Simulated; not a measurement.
## CdP$_{2}$: reading a single point

```xyz
12
Lattice="9.9585 0.0000 0.0000 0.0000 5.4400 0.0000 0.0000 0.0000 5.2016" Properties=species:S:1:pos:R:3 pbc="T T T"
P     9.8848    1.4672    4.8499
P     0.0737    3.9728    2.2492
P     5.0529    4.1871    2.2492
P     4.9056    1.2528    4.8499
P     1.1811    2.4251    3.0429
P     8.7774    3.0148    0.4421
P     3.7982    5.1451    0.4421
P     6.1603    0.2948    3.0429
Cd    1.5227    0.5527    1.3555
Cd    8.4359    4.8873    3.9563
Cd    3.4566    3.2727    3.9563
Cd    6.5019    2.1673    1.3555
```

The numbers come from plane-wave PAW DFT: r2SCAN, no spin polarisation, 500 eV, 3×5×5 Γ-centred k points, fermi-dirac occupations (width 0.0337 eV). Nothing was relaxed.

Q: What is the band gap?

A: The gap is 1.39 eV, indirect (the least direct gap found is 1.49 eV).

Q: Give the Bader charges.

A: Bader charges in e: Cd +0.64, P -0.32. In the mean Cd gives up most and P takes most.

Q: What is the formation energy?

A: -0.13 eV an atom against the elements' usual phases (free molecules for gases, crystals otherwise, with no correction for O₂ or N₂), so it is bound against them; other compounds may still compete. Relaxing would lower it.

Q: What is the character of the valence top and the conduction bottom?

A: Within 0.7 eV of the edges, the states project mainly on P p (86 %) below the gap and on P p (56 %) and P s (15 %) above it.

Q: Is the cell too large or too small?

A: The pressure is 1.2 GPa (compression positive), so with the atoms held at these fractions the cell would first expand; the forces are large, so a full relaxation may end otherwise. The principal stresses 0.2, 0.6, 2.8 GPa differ, so its shape would change too.

Origin: a database entry at a rescaled volume. Caveats: atoms or cell far from equilibrium.

Cost: the run behind this (12 atoms in its input) took 5.2 min on one thread (processor not recorded). The program was a development build.
